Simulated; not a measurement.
Density of states of a ScCu cell (a crystal with Cu and Sc atoms exchanged, relaxed), per eV and atom, broadened by Gaussian smearing of width 0.1 eV and averaged over bins of 0.3 eV, from 8 eV under the Fermi level at most up to where the solved bands end.

The calculation used DFT PBE, scalar-relativistic, plane waves, PAW.

Cutoff 420 eV; k points 6×5×6 on the computed 16-atom cell (Γ-centred); Gaussian smearing, width 0.10 eV; no spin polarisation.

```xyz
16
Lattice="-0.0201 -8.2239 -0.3662 0.0310 -3.7458 5.5962 -6.0718 -4.1320 -0.2242" Properties=species:S:1:pos:R:3 pbc="T T T"
Sc   -1.1225   -6.6636    1.5954
Cu   -1.9359   -5.3220    3.7462
Sc   -1.5054   -9.7535    0.4540
Sc   -1.1463  -10.9451    3.8330
Sc   -5.1055   -9.3725    3.8729
Sc   -4.4972   -6.6074    1.5476
Sc   -4.3717  -14.0089    4.3160
Cu   -4.7430   -9.3817    1.1441
Cu   -0.1094   -8.7827    2.7739
Cu   -5.8132  -11.7416    4.8567
Cu   -0.8112   -4.0083    1.8418
Cu   -5.2648   -4.1003    0.5003
Cu   -3.2687  -11.5434    5.1321
Cu   -2.8012   -8.6947    2.5066
Sc   -2.3105   -8.1612    5.0410
Sc   -3.6613  -11.7262    2.1651
```

| E − E_F (eV) | total | Cu 3d | Sc 3d | Cu 4s | Sc 4s |
| --- | --- | --- | --- | --- | --- |
| -7.00 | 0.025 | 0.000 | 0.000 | 0.013 | 0.011 |
| -6.70 | 0.073 | 0.001 | 0.001 | 0.038 | 0.030 |
| -6.40 | 0.129 | 0.002 | 0.003 | 0.071 | 0.047 |
| -6.10 | 0.148 | 0.005 | 0.005 | 0.088 | 0.044 |
| -5.80 | 0.070 | 0.003 | 0.003 | 0.040 | 0.021 |
| -5.50 | 0.201 | 0.011 | 0.010 | 0.104 | 0.068 |
| -5.20 | 0.197 | 0.018 | 0.015 | 0.102 | 0.056 |
| -4.90 | 0.275 | 0.041 | 0.026 | 0.135 | 0.065 |
| -4.60 | 0.337 | 0.089 | 0.040 | 0.142 | 0.057 |
| -4.30 | 0.473 | 0.219 | 0.059 | 0.137 | 0.050 |
| -4.00 | 1.826 | 1.455 | 0.146 | 0.116 | 0.095 |
| -3.70 | 3.238 | 2.847 | 0.194 | 0.076 | 0.100 |
| -3.40 | 4.006 | 3.647 | 0.192 | 0.067 | 0.074 |
| -3.10 | 3.534 | 3.251 | 0.137 | 0.063 | 0.062 |
| -2.80 | 2.847 | 2.610 | 0.106 | 0.061 | 0.054 |
| -2.50 | 1.383 | 1.156 | 0.081 | 0.074 | 0.059 |
| -2.20 | 0.614 | 0.298 | 0.120 | 0.105 | 0.074 |
| -1.90 | 0.370 | 0.114 | 0.108 | 0.067 | 0.065 |
| -1.60 | 0.408 | 0.087 | 0.147 | 0.068 | 0.082 |
| -1.30 | 0.429 | 0.066 | 0.180 | 0.063 | 0.086 |
| -1.00 | 0.517 | 0.057 | 0.253 | 0.055 | 0.097 |
| -0.70 | 0.632 | 0.052 | 0.361 | 0.044 | 0.092 |
| -0.40 | 0.861 | 0.054 | 0.562 | 0.036 | 0.074 |
| -0.10 | 0.932 | 0.051 | 0.654 | 0.026 | 0.047 |
| 0.20 | 1.110 | 0.061 | 0.822 | 0.025 | 0.038 |

The columns after the total are the largest Löwdin projections on the valence shells of the potentials, so they needn't add up, and the weight of a shell that a potential lacks goes to other orbitals. The cell has no gap on the mesh.

Cost: 2 runs of about 22 core-minutes in all (earlier runs that led there not counted), on Intel Xeon Platinum 8375C (Ice Lake) (shared hosts).